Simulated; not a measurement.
This Ti₂C structure is the end of a relaxation. The cell was found from a structure generator's guess, not taken from experiment.

These are results of DFT PBE, scalar-relativistic, plane waves, PAW, not measurements. Cutoff 420 eV, Γ-centred mesh, Gaussian smearing, no spin polarisation.

```
Ti C
1.0
     3.62073    0.00000    0.00000
     0.00000    3.62073    0.00000
     0.00000    0.00000    2.84991
Ti C
2 1
Direct
  0.50000 0.00000 0.00000
  0.00000 0.50000 0.00000
  0.50000 0.50000 0.50000
```

Formation energies are uncorrected and refer to the elements' standard structures at the same level.

(1) Find its symmetry and describe it.

(2) What is its formation energy per atom?

(3) Is it a metal?

Answers

(1) P4/mmm (No. 123). Conventional cell: a = 3.621 Å, c = 2.850 Å. Ti is surrounded by 4 C at 2.30 Å, 4 Ti at 2.56 Å and 2 Ti at 2.85 Å; C is surrounded by 8 Ti at 2.30 Å and 2 C at 2.85 Å.

(2) −0.14 eV/atom.

(3) Yes, bands cross the Fermi level on the 12×12×16 mesh.

The last run used a 12×12×16 mesh (in the run's order of axes) for its 3-atom cell and Gaussian smearing of 0.10 eV. The reference form of C is held partly by dispersion forces, which this level lacks. A structure relaxed within its symmetry needn't be a true minimum. Another cell of Ti2C relaxed alike, in Fd-3m (a Materials Project cell), lies 0.52 eV/atom lower, so this cell isn't the stable form at this level.

Wall times, where recorded: PBE single point (2 runs, 3 to 6 atoms), 9.4 to 14 s each; PBE cell relaxation (3 runs, 3 to 12 atoms), 59 s to 3.8 min each. They ran on one thread of Intel Xeon Platinum 8259CL (Skylake/Cascade Lake). The times give a sense of scale, and aren't a controlled comparison. The hosts were shared, so the times are rough. The program was a development build.
